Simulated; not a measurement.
K₂PbS₂O₈ — electrostatic potentials at the O nuclei

Cell: an entry of the Crystallography Open Database (COD), ions relaxed with PBE at fixed cell.

Space group R-3m:H (No. 166); a = 5.4970, c = 20.8640 Å, γ = 120.00°.

```
site  Wyckoff  site symmetry       x       y       z
   K       6c             3m  0.0000  0.0000  0.7980
  Pb       3a            -3m  0.0000  0.0000  0.0000
   S       6c             3m  0.0000  0.0000  0.4025
  O6       6c             3m  0.0000  0.0000  0.3313
  O8      18h             .m  0.2966  0.1483  0.4271
```

One atom of each set is listed; the run and its k-mesh use a cell of 13 atoms with edges of 7.64, 7.64, 7.64 Å.

Computed with an electronic-structure code: DFT, PBE, plane waves and PAW, scalar-relativistic, 420 eV cutoff, Γ-centred 5×5×5 k-points, Fermi–Dirac smearing 0.02 eV.

The potential at a nucleus is that of all electrons and the other nuclei. A higher potential binds the core electrons more strongly, so differences between sites of one element are the initial-state part of core-level shifts.

Q: Rank the O sites by the potential at the nucleus, lowest first, and give each against the lowest.
A. O8: 1 S at 1.50 Å; also 1 Pb at 2.63 Å, 3 K at 2.86 Å
B. O6: 1 S at 1.49 Å; also 1 K at 2.70 Å, 3 Pb at 3.17 Å

A: B (0.00 V), A (0.19 V).

Run time: the run behind this (13 atoms in its input) took 59 s of wall time on one thread of Arm Neoverse V2. The command was `dft run input.yaml --threads 1 --pin off --max-ram 2560MiB --backend cpu --events-out ev --progress --plain --runs-dir out`. The host was shared, and the program was a development build.
